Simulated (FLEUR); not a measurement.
Input of a FLEUR MaX-R8.1 (later development tree) run:

Contents of inp.xml:

```xml
<?xml version="1.0" encoding="UTF-8" standalone="no"?>
<fleurInput fleurInputVersion="0.39">
   <comment>
      BiO                                                                                                 
   </comment>
   <calculationSetup>
      <cutoffs Kmax="4.39" Gmax="13.6" GmaxXC="13.6" numbands="0"/>
      <scfLoop itmax="60" minDistance="0.00001" maxIterBroyd="15" imix="Anderson" alpha="0.05" precondParam="0.0" spinf="2.0" sdNocoIR="T"/>
      <coreElectrons ctail="T" frcor="F" kcrel="0" coretail_lmax="0"/>
      <xcFunctional name="vwn" relativisticCorrections="F"/>
      <magnetism jspins="1"/>
      <soc l_soc="F" theta="0.0" phi="0.0" spav="F"/>
      <expertModes spex="0" secvar="F"/>
      <geometryOptimization l_f="F" forcealpha="1.0" forcemix="BFGS" epsdisp="0.00001" epsforce="0.00001"/>
      <ldaU l_linMix="F" mixParam="0.05" spinf="1.0"/>
   </calculationSetup>
   <cell>
      <bzIntegration valenceElectrons="27.0" mode="hist" fermiSmearingEnergy="0.00183747">
         <kPointListSelection listName="default-1"/>
         <!-- k-points included here -->
         <xi:include xmlns:xi="http://www.w3.org/2001/XInclude" href="kpts.xml"> </xi:include>
      </bzIntegration>
      <!-- symmetry operations included here -->
      <xi:include xmlns:xi="http://www.w3.org/2001/XInclude" href="sym.xml"> </xi:include>
      <bulkLattice scale="1.0">
         <bravaisMatrix>
            <row-1>    3.7792605226896585     2.1819570801508004     5.9003460905457521</row-1>
            <row-2>   -3.7792605226896585     2.1819570801508004     5.9003460905457521</row-2>
            <row-3>    0.0000000000000000    -4.3639141603016007     5.9003460905457521</row-3>
         </bravaisMatrix>
      </bulkLattice>
   </cell>
   <atomSpecies>
      <species name="Bismuth (Bi)" element="Bi" atomicNumber="83">
         <mtSphere radius="2.53" gridPoints="843" logIncrement="0.016"/>
         <atomicCutoffs lmax="10" lnonsphr="10"/>
         <electronConfig flipSpins="F">
            <coreConfig>(1s1/2) (2s1/2) (2p1/2) (2p3/2) (3s1/2) (3p1/2) (3p3/2) (4s1/2) (3d3/2) (3d5/2) (4p1/2) (4p3/2) (5s1/2) (4d3/2) (4d5/2) (4f5/2) (4f7/2)</coreConfig>
            <valenceConfig>(5p1/2) (5p3/2) (6s1/2) (5d3/2) (5d5/2) (6p1/2) (6p3/2)</valenceConfig>
            <stateOccupation state="(6p1/2)" spinUp="0.500000" spinDown="0.500000"/>
            <stateOccupation state="(6p3/2)" spinUp="1.000000" spinDown="1.000000"/>
         </electronConfig>
         <energyParameters s="6" p="6" d="5" f="5"/>
         <lo type="SCLO" l="1" n="5" eDeriv="0"/>
         <lo type="SCLO" l="1" n="5" eDeriv="1"/>
         <lo type="SCLO" l="0" n="6" eDeriv="2"/>
         <lo type="SCLO" l="2" n="5" eDeriv="2"/>
         <lo type="SCLO" l="3" n="5" eDeriv="2"/>
      </species>
      <species name="Oxygen (O)" element="O" atomicNumber="8">
         <mtSphere radius="1.64" gridPoints="549" logIncrement="0.019"/>
         <atomicCutoffs lmax="8" lnonsphr="8"/>
         <electronConfig flipSpins="F">
            <coreConfig>(1s1/2)</coreConfig>
            <valenceConfig>(2s1/2) (2p1/2) (2p3/2)</valenceConfig>
            <stateOccupation state="(2p1/2)" spinUp="0.666667" spinDown="0.666667"/>
            <stateOccupation state="(2p3/2)" spinUp="1.333333" spinDown="1.333333"/>
         </electronConfig>
         <energyParameters s="2" p="2" d="3" f="4"/>
         <lo type="SCLO" l="0" n="2" eDeriv="2"/>
         <lo type="SCLO" l="1" n="2" eDeriv="2"/>
         <lo type="SCLO" l="2" n="3" eDeriv="2"/>
      </species>
   </atomSpecies>
   <atomGroups>
      <atomGroup species="Bismuth (Bi)">
         <relPos label="                   1">.0072720000 .0072720000 .0072720000</relPos>
         <force calculate="T" relaxXYZ="TTT"/>
      </atomGroup>
      <atomGroup species="Oxygen (O)">
         <relPos label="                   2">.2677280000 .2677280000 .2677280000</relPos>
         <force calculate="T" relaxXYZ="TTT"/>
      </atomGroup>
   </atomGroups>
   <output dos="F" band="F" slice="F">
      <checks vchk="F" cdinf="F"/>
      <bandDOS minEnergy="-.5*Htr" maxEnergy="0.5*Htr" sigma="0.015" storeEVData="T"/>
      <vacuumDOS vacdos="F" integ="F" star="F" nstars="0" locx1="0.0" locy1="0.0" locx2="0.0" locy2="0.0" nstm="0" tworkf="0.0"/>
      <unfoldingBand unfoldBand="F" supercellX="1" supercellY="1" supercellZ="1"/>
      <plotting iplot="0" polar="F">
         <plot TwoD="T" vec1="  1.0  0.0  0.0" vec2="  0.0  1.0  0.0" vec3="  0.0  0.0  1.0" zero="  0.0  0.0  0.0" file="plot"/>
      </plotting>
      <chargeDensitySlicing numkpt="0" minEigenval="0.0" maxEigenval="0.0" nnne="0" pallst="F"/>
      <specialOutput eonly="F"/>
      <moessbauerParams electricFieldGradient="T" isomerShift="T" coreHyperfine="T" valenceHyperfine="T"/>
      <magneticCircularDichroism mcd="F" energyLo="-10.0" energyUp="0.0"/>
   </output>
  <!-- We include the file relax.xml here to enable relaxations (see documentation) -->
  <xi:include xmlns:xi="http://www.w3.org/2001/XInclude" href="relax.xml"> <xi:fallback/> </xi:include>
</fleurInput>
```

crystal.txt

```
BiO
&input cartesian=F /
1.9998985427  1.1546419620  3.1223286876
-1.9998985427  1.1546419620  3.1223286876
0.0000000000  -2.3092839240  3.1223286876
1.8897261246
1.0 1.0 1.0

2
83 0.0072720000  0.0072720000  0.0072720000
8 0.2677280000  0.2677280000  0.2677280000

&kpt div1=8 div2=8 div3=8 gamma=T /
```

Potentials or basis: all-electron, FLAPW.

Run with:

```console
$ inpgen -f crystal.txt -profile fastHighL
$ # inp.xml edited to the form shown
$ fleur_MPI
```

(1) Predict the band gap on the k mesh.

Results:

(1) none (metal or under the smearing width).

Caveat: spin-orbit coupling is left out, which moves the levels of the heavy elements; an odd number of electrons without spin polarisation forces a metal; a magnetic or distorted state may lie lower.

Run time: the LDA single point behind this (2 atoms in its input) took 2.3 min of wall time on one thread of Arm Neoverse V2. The command was `inpgen -f crystal.txt -profile fastHighL; fleur_MPI`. The host was shared, so the time is rough.
